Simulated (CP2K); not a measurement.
The system is YZn.

```
CELL_PARAMETERS angstrom
3.56000 0.00000 0.00000
0.00000 3.56000 0.00000
0.00000 0.00000 3.56000
ATOMIC_POSITIONS crystal
Y 0.00000 0.00000 0.00000
Zn 0.50000 0.50000 0.50000
```

Base run:

```yaml
Program: CP2K 2026.2
Functional: PBEsol
Potentials_or_basis: POTENTIAL_UZH Y GTH-PBE-q11, Zn GTH-PBE-q12; TZVP-MOLOPT-PBE-GTH basis
Density_cutoff: 9184 eV
k_mesh: 8 × 8 × 8
Occupations: fermi-dirac, width 0.05 eV
Spin: no spin polarisation
```

Its results: band gap on the k mesh none (metal or under the smearing width); pressure -1.8 GPa.

**Question.** The run is repeated on the same cell with these changes: functional from PBEsol to optB88-vdW. What comes out?

**Answer.** Band gap on the k mesh none (metal or under the smearing width); pressure 0.4 GPa.

Caveats: the potentials were made for another functional, which shifts forces and pressure; the basis of atomic orbitals isn't converged, which shifts pressures, moduli and gaps.

Wall-clock times with 2 atoms in the input: PBEsol single point, 96 s; optB88-vdW single point, 97 s. They ran on one thread of Arm Neoverse V2. Each time covers all that its run computed. The hosts were shared with other jobs, which can slow a run.
